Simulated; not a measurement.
Charge transition levels of the Mg on the Ga site in GaN, term by term

Method: DFT r2SCAN, scalar-relativistic, plane waves, PAW. Settings: 500 eV cutoff, 2×2×2 k-mesh, shifted by half a step, Gaussian smearing of 0.01 eV, collinear spin in charge 0 alone.

Host crystal, relaxed:

```
CELL_PARAMETERS angstrom
3.18310 0.00000 0.00000
-1.59155 2.75664 0.00000
0.00000 0.00000 5.18358
ATOMIC_POSITIONS crystal
Ga 0.66667 0.33333 0.49911
Ga 0.33333 0.66667 0.99911
N 0.66667 0.33333 0.87589
N 0.33333 0.66667 0.37589
```

The Mg on the Ga site was set at (0.667, 0.333, 0.499) of the host cell, in a supercell of 36 sites (409 Å³), relaxed at fixed cell in each charge q, from a start with the atoms near it displaced at random. The host's Kohn–Sham gap is 2.35 eV and its static dielectric constant 9.9 (mean). For each charge: the supercell's free energy over the neutral one with q electrons exchanged at the valence band top, F(q) − F(0) + qE_v; the image-charge term; and the term that aligns the potential far from the defect with the host's.

With moments and this functional the run may sit in a state above the lowest one.

| q | F(q) − F(0) + qE_v (eV) | image charge (eV) | alignment (eV) |
| --- | --- | --- | --- |
| 0 | 0.000 | 0.000 | 0.000 |
| -1 | -0.255 | 0.279 | 0.107 |

Add the terms and find the levels between neighbouring charges, ε(q/q′) = [A(q′) − A(q)]/(q − q′), with and without the two corrections.

A(q): 0.000 eV for 0, 0.131 eV for -1.
| level | corrected (eV over E_v) | uncorrected (eV) |
| --- | --- | --- |
| (0/-1) | 0.13 | -0.26 |

As a check, a point charge in a simple cubic cell of this volume has q²αe²/(2εL) = 0.278 q² eV (e² = 14.40 eV Å, α = 2.837, L = 7.43 Å); the shape of the real cell and the anisotropy of ε can change it somewhat. The term grows as q², so it pushes donor levels down and acceptor levels up.

Which of these charges is lowest with the Fermi level at the valence band top, at mid-gap and at the conduction band bottom?

The line A(q) + qE_F that lies lowest gives the charge: 0 at E_F = 0.00 eV, -1 at E_F = 1.18 eV, -1 at E_F = 2.35 eV. In charge 0 the cell has partly filled levels, from a carrier spread over the host's bands, a defect level that the small cell broadens into a band, or a degenerate defect level, so the levels beside it are doubtful. Charges beyond those computed could lie lower near the band edges.

The neutral defect forms at 1.25 eV with atoms taken from and returned to the elements. What are the formation energies at those three Fermi levels, and what share of sites would hold the defect at 1200 K with E_F at mid-gap, if the host still stood at that temperature?

E_f = E_f(0) + A(q) + qE_F = 1.25, 0.21, -0.97 eV. With E_f this low the dilute formula fails: the defect would form in large numbers and pin the Fermi level, or these chemical potentials lie outside the host's range of stability. Both elements stand at their elemental potentials, a limit that the host or competing compounds often put out of reach. The small cell and the narrow Kohn–Sham gap leave errors of tenths of an eV or more.

Cost: 3 runs of about 26 core-minutes in all, on Intel Xeon Platinum 8488C (Sapphire Rapids) (shared hosts).